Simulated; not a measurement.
The system is C.

```
C
1.0
     0.00000    1.78337    1.78337
     1.78337    0.00000    1.78337
     1.78337    1.78337    0.00000
C
2
Direct
  0.75573 0.74928 0.74809
  0.49840 0.50594 0.50163
```

This isn't the form of C at room conditions, which is graphite.

The cell isn't the ideal one: atoms moved at random, drawn with an rms of 0.02 Å.

| Quantity | Value |
| --- | --- |
| Program | unnamed code |
| Task | relaxation of the atoms |
| Functional | r2SCAN |
| Dispersion | D4 |
| Potentials or basis | all-electron LAPW, scalar-relativistic |
| Basis error allowed | 0.002 eV/atom |
| k mesh | 10 × 10 × 10 |
| Occupations | fermi-dirac, width 0.15 eV |
| Spin | collinear spin, random start |
| Starting moments | [-0.26, 0.34] μB |

At the start: volume 5.67 Å³/atom.

**Question.** Where does the relaxation end?

**Answer.** Over 4 steps the energy falls by 3.6 meV/atom; space group Fd-3m (No. 227, to 0.05 Å); moment 0.00 μB per cell.

Step by step:
```csv
step,energy change (eV),largest force (eV/Å)
1,0.0000,0.7455
2,-0.0055,0.3605
3,-0.0072,0.0054
4,-0.0072,0.0054
```

Final structure:
```cif
data_structure
_symmetry_space_group_name_H-M 'P 1'
_symmetry_Int_Tables_number 1
_cell_length_a 2.5221
_cell_length_b 2.5221
_cell_length_c 2.5221
_cell_angle_alpha 60.000
_cell_angle_beta 60.000
_cell_angle_gamma 60.000
_cell_volume 11.34
loop_
_atom_site_label
_atom_site_type_symbol
_atom_site_fract_x
_atom_site_fract_y
_atom_site_fract_z
_atom_site_occupancy
C1 C 0.75209 0.75263 0.74985 1
C2 C 0.50204 0.50259 0.49988 1
```

Caveat: the starting moments weren't kept.

The r2SCAN+D4 relaxation behind this (2 atoms in its input) took 5 min on one thread of Arm Neoverse V1, with a peak memory of 0.65 GiB. The command was `dft run input.yaml --threads 1 --pin off --max-ram 2560MiB --backend cpu --events-out ev --progress --plain --runs-dir out`. The host was shared, and the program was a development build.
